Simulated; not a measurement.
# Na₂Au

Method: PBE with spin–orbit coupling; two-component spinors; PAW, 420 eV, 6×6×6 k-mesh, Gaussian smearing of 0.05 eV; PAW files: the program's generated set soft_2.

```
CELL_PARAMETERS angstrom
-3.71860 3.71860 2.78386
3.71860 -3.71860 2.78386
3.71860 3.71860 -2.78386
ATOMIC_POSITIONS crystal
Na 0.17246 0.67246 0.84493
Na 0.67246 0.82754 0.50000
Na 0.82754 0.32754 0.15507
Na 0.32754 0.17246 0.50000
Au 0.75000 0.75000 0.00000
Au 0.25000 0.25000 0.00000
```

The chain of runs began from a cell as deposited in COD, expanded in volume.

Cell and atoms are those of this level's equilibrium.

The cell has space group I4/mcm (read at 0.01 Å). In it the stress is -0.03, -0.03, 0.06, 0.00, 0.00, 0.00 GPa, so the shape isn't fully relaxed, and the largest force component 0.001 eV/Å. Each change below starts from this cell, without further relaxation. Stress is in GPa, positive in compression, in the order xx, yy, zz, yz, xz, xy; energies are counted from the cell above and are free energies with the smearing's entropy, which match forces and stress in a metal.

One atom was moved along a Cartesian axis, and these forces appeared. Which atom, and about how far?
```tsv
atom	Fx (eV/Å)	Fy	Fz
Na1	0.008	0.000	0.000
Na2	0.010	-0.015	0.000
Na3	0.009	0.000	0.000
Na4	-0.081	-0.022	0.000
Au5	0.027	0.019	0.024
Au6	0.027	0.019	-0.024
```

Atom 4 (Na) is moved by 0.05 Å along x; the energy changes by 2.0 meV per cell.

What stress follows from an engineering strain of -1 % in xz, atoms carried along?

-0.03, -0.03, 0.07, 0.00, 0.11, 0.00 GPa; the energy changes by 0.5 meV per cell.
The change of the stress over the strain gives a clamped-atom stiffness of about 11.0 GPa for this component.

Time and hardware: 3 timed runs behind this (inputs of 6 atoms) took 63 s to 4.3 min of wall time each, on 4 threads of Arm Neoverse V1. Launch command: `dft run input.yaml --threads 4 --pin off --max-ram 7168MiB --backend cpu --events-out ev --progress --plain --runs-dir out`. The hosts were shared, and the program was a development build.
